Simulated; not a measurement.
Crystal: ScF3.

```
Sc F
1.0
     4.01245    0.00000    0.00000
     0.00000    4.01245    0.00000
     0.00000    0.00000    4.01245
Sc F
1 3
Cartesian
  0.0000 0.0000 0.0000
  0.0000 0.0000 2.0062
  0.0000 2.0062 0.0000
  2.0062 0.0000 0.0000
```

Base run:

- Program: an electronic-structure code
- Functional: PBE0
- Potentials or basis: built-in PAW
- Cutoff: 420 eV
- Density cutoff: 1680 eV
- k mesh: 4 × 4 × 4
- Occupations: fermi-dirac, width 0.05 eV
- Spin: no spin polarisation

Its results: band gap on the k mesh 9.67 eV, indirect (least direct gap 10.18 eV).

Problem. The run is repeated on the same cell with these changes: functional from PBE0 to HSE06. What comes out?

Solution. Band gap on the k mesh 8.87 eV, indirect (least direct gap 9.39 eV).

Not every run made on this cell is shown here.

Of two timed runs behind this (inputs of 4 atoms), the shorter needed 4.3 min of wall time and the longer 7.5 min, on 2 threads of Intel Xeon at 2.5 GHz (Skylake/Cascade Lake). The hosts were shared with other jobs. The program was a development build.
